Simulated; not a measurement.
## What spin–orbit coupling does to the bands of ZrIr

```yaml
crystal:
  lattice:
    - [3.31800, 0.00000, 0.00000]
    - [0.00000, 3.31800, 0.00000]
    - [0.00000, 0.00000, 3.31800]
  atoms:
    - { symbol: Zr, position: [0.50000, 0.50000, 0.50000] }
    - { symbol: Ir, position: [0.00000, 0.00000, 0.00000] }
```

Atom numbers follow the list: Zr1, Ir2.

The cell is COD entry 1523583, as deposited and not checked against the literature; nothing was relaxed.

Spin polarisation is left out, and whether a magnetic state lies lower isn't shown here.

Levels of theory: DFT, PBE, all-electron LAPW, scalar-relativistic; DFT, PBE, all-electron LAPW, Dirac equation with spin-orbit coupling.

Numerical set-up: a Γ-centred 12×12×12 k mesh, Fermi–Dirac smearing of 0.03 eV, basis error target 0.5 meV/atom, no spin polarisation.

Levels between -4 and 3 eV, each run counted from its own valence-band top where it has a gap, else its Fermi level. Scalar levels are listed once for both spins; with the coupling every spinor state is counted. Levels near the edges of the range can cross them.

Task: At Γ (0.000, 0.000, 0.000) the scalar-relativistic levels are -2.38 (×3), 1.30 (×2). What are they with spin–orbit coupling?

Result: -2.61 (×4), -1.99 (×2), 1.33 (×4).

Task: At X (0.000, 0.500, 0.000) the scalar-relativistic levels are -3.90, -3.83, -2.51 (×2), -1.71, -1.33, -0.16, 0.55 (×2), 2.81. What are they with spin–orbit coupling?

Result: -3.88 (×2), -2.87 (×2), -2.35 (×2), -1.56 (×2), -1.31 (×2), -0.08 (×2), 0.40 (×2), 0.68 (×2), 2.83 (×2).

Task: At R (0.500, 0.500, 0.500) the scalar-relativistic levels are -3.54 (×3), -2.43 (×3), -0.62 (×2), 2.76. What are they with spin–orbit coupling?

Result: -3.80 (×4), -3.31 (×2), -2.96 (×2), -2.21 (×4), -0.57 (×4), 2.74 (×2).

Of two timed runs behind this (inputs of 2 atoms), the shorter took 83 s of wall time and the longer 5.4 min, on one thread (processor not recorded). The program was a development build.
